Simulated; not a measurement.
An input for the program (SnSb (Stistaite)):

File input.yaml:

```yaml
crystal:
  lattice:
    - [2.1534146819, 1.2432745463, 3.5737473948]
    - [-2.1534146819, 1.2432745463, 3.5737473948]
    - [0.0, -2.4865490925, 3.5737473948]
  atoms:
    - { symbol: Sb, position: [0.5, 0.5, 0.5] }
    - { symbol: Sn, position: [0.0, 0.0, 0.0] }
hamiltonian:
  xc: pbesol
  pseudopotentials: { kind: paw }
kpoints:
  mp_grid: { grid: [8, 8, 8] }
scf:
  occupations: { method: fermi_dirac, width: 0.05 }
output:
  eigenvalues: true
dielectric:
  method: response
```

Potentials or basis: built-in PAW.

Command:

```console
$ dft run input.yaml --threads 2 --pin off --max-ram 5632MiB --backend cpu --events-out ev --progress --plain --runs-dir out
```

Q: How does this run end?

A: The run stopped without a result. It printed:

Output:

```text
Error: inconsistent input (total_charge, dielectric): the neutral cell has an odd electron count (29.000), which no filling of whole bands holds here — the response to a homogeneous field is an insulator's; give the cell's own charge, if that leaves an even count, or lock an odd total moment (magnetization.spin_polarized: true, magnetization.spin_locking.lock_magnetization: hard, an odd magnetization.initial_magnetization), or remove dielectric
```

Run time: the run behind this (2 atoms in its input) lasted 0.16 s of wall time on 2 threads of Intel Xeon at 2.7 GHz, with a peak memory of 0.099 GiB. The host was shared, and the program was a development build.
